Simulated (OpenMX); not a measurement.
The system is VO2.

```
V O
1.0
     4.47875    0.00000    0.00000
     0.00000    4.52951    0.00000
     0.00000    0.00000    3.03751
V O
2 4
Direct
  0.50000 0.50000 0.00000
  0.00000 0.00000 0.50000
  0.79027 0.19167 0.00000
  0.20973 0.80833 0.00000
  0.70973 0.69167 0.50000
  0.29027 0.30833 0.50000
```

The cell is a database's computed one.

- Program: OpenMX 3.8.5
- Task: single point
- Functional: PBE
- Potentials or basis: OpenMX 2013 PBE set, V6.0-s3p2d2, O6.0-s2p2d1, grid cutoff 400 Ry
- k mesh: 7 × 7 × 9
- Occupations: fermi-dirac, width 0.05 eV
- Spin: collinear spin, ferromagnetic start
- Starting moments: [2.0, 2.0, 0.0, 0.0, 0.0, 0.0] μB

On this cell: pressure -7.8 GPa; largest force 0.295 eV/Å; net moment 2.00 μB per cell; site moments V +1.22; O -0.11 μB; band gap on the k mesh none (metal or under the smearing width).

The same run follows on a disturbed copy (atoms moved at random, drawn with an rms of 0.05 Å):

```xyz
6
Lattice="4.4788 0.0000 0.0000 0.0000 4.5295 0.0000 0.0000 0.0000 3.0375" Properties=species:S:1:pos:R:3 pbc="T T T"
V     2.2072    2.2733   -0.0118
V    -0.0320    0.0160    1.5536
O     3.5599    0.8129   -0.0077
O     0.9215    3.6389    0.0441
O     3.2071    3.1470    1.5445
O     1.3247    1.3970    1.5167
```

What changes?

The energy (extrapolated to zero smearing) moves by +3.8 meV/atom; pressure -6.8 GPa; largest force 0.825 eV/Å; net moment 2.00 μB per cell; site moments V +1.27, +1.17; O -0.10, -0.12, -0.11 μB; band gap on the k mesh none (metal or under the smearing width).

Forces in eV/Å, atoms in the order of the input:
```
V   -0.089  0.314 -0.035
V    0.014 -0.221 -0.085
O    0.050  0.384  0.257
O    0.287  0.021 -0.225
O   -0.562 -0.602 -0.060
O    0.302  0.114  0.149
```

Caveats: the basis of atomic orbitals isn't converged, which shifts pressures, moduli and gaps; semilocal functionals often make such compounds metallic where correlation or magnetic order opens a gap, which also shifts bond lengths.

Timing: of two timed runs behind this (PBE single point; inputs of 6 atoms), the shorter needed 9.1 min of wall time and the longer 10 min, on one thread of Arm Neoverse V2. Launch command: `openmx VO2.dat -nt 1 > VO2.std`. The hosts were shared, so the times are rough.
